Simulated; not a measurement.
CaS (Oldhamite): the effect of functional

Crystal: CaS (Oldhamite).

```
Ca S
1.0
     0.00000    2.84300    2.84300
     2.84300    0.00000    2.84300
     2.84300    2.84300    0.00000
Ca S
1 1
Direct
  0.00000 0.00000 0.00000
  0.50000 0.50000 0.50000
```

Alike in all runs:

* Program: an electronic-structure code
* Task: band structure
* Potentials or basis: all-electron LAPW, scalar-relativistic
* Basis error allowed: 0.001 eV/atom
* k mesh: 8 × 8 × 8
* Occupations: fermi-dirac, width 0.05 eV
* Spin: no spin polarisation

```tsv
functional	cutoff	gap on the mesh (eV)	pressure (GPa)
LDA	166 eV (chosen from the basis error)	2.14	-3.8
PBEsol	167 eV (chosen from the basis error)	?	?
r2SCAN	167 eV (chosen from the basis error)	2.79	0.3
```

Problem. What does the run with functional PBEsol give?

Solution. gap on the mesh 2.23 eV; pressure -1.6 GPa.

Wall times with 2 atoms in the input: LDA band structure, 4.8 s; PBEsol band structure, 5 s; r2SCAN band structure, 6.3 s. They ran on one thread of Arm Neoverse V2. This isn't a like-for-like benchmark. The hosts were shared, so the times are rough. The program was a development build.
